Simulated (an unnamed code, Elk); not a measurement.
**Deep levels in Ga**

```
Ga
1.0
    -1.38440    1.38440    2.31122
     1.38440   -1.38440    2.31122
     1.38440    1.38440   -2.31122
Ga
1
Direct
  0.00000 0.00000 0.00000
```

The cell is the one relaxed in the Materials Project (mp-140), not relaxed further here; entries there can be hypothetical.

These are results of Elk 11.2.3 with local patches, DFT, PBE, all-electron APW+lo, Dirac cores, scalar-relativistic bands, not measurements.

Numerical set-up: a Γ-centred 14×14×14 k mesh, Fermi–Dirac smearing of 0.0272 eV, R·Kmax = 8 on the mean sphere radius, lmax = 10, no spin polarisation; the unnamed code's LAPW agrees with Elk's plain run of this crystal in finding no gap (where the two part, Elk's levels and gaps are left out).

Levels are Kohn–Sham eigenvalues in eV below the Fermi level. Cores are solved by the Dirac equation on point nuclei, without Breit or QED terms; the bands are scalar-relativistic. These are initial-state values: measured binding energies are usually larger (except deep s levels of the heaviest atoms), while splittings and shifts carry over better.

Ga (sphere radius 2.40 bohr, 29.61 e inside): 1s 10222.7, 2s 1257.51, 2p1/2 1112.66, 2p3/2 1085.00, 3s 143.76, 3p1/2 96.95, 3p3/2 93.32

Q: What are the spin–orbit splittings of the core shells of Ga?

A: 2p 27.7 eV, 3p 3.6 eV.

Wall times: unnamed code, 36 s, on one thread (processor not recorded). The unnamed code was a development build.
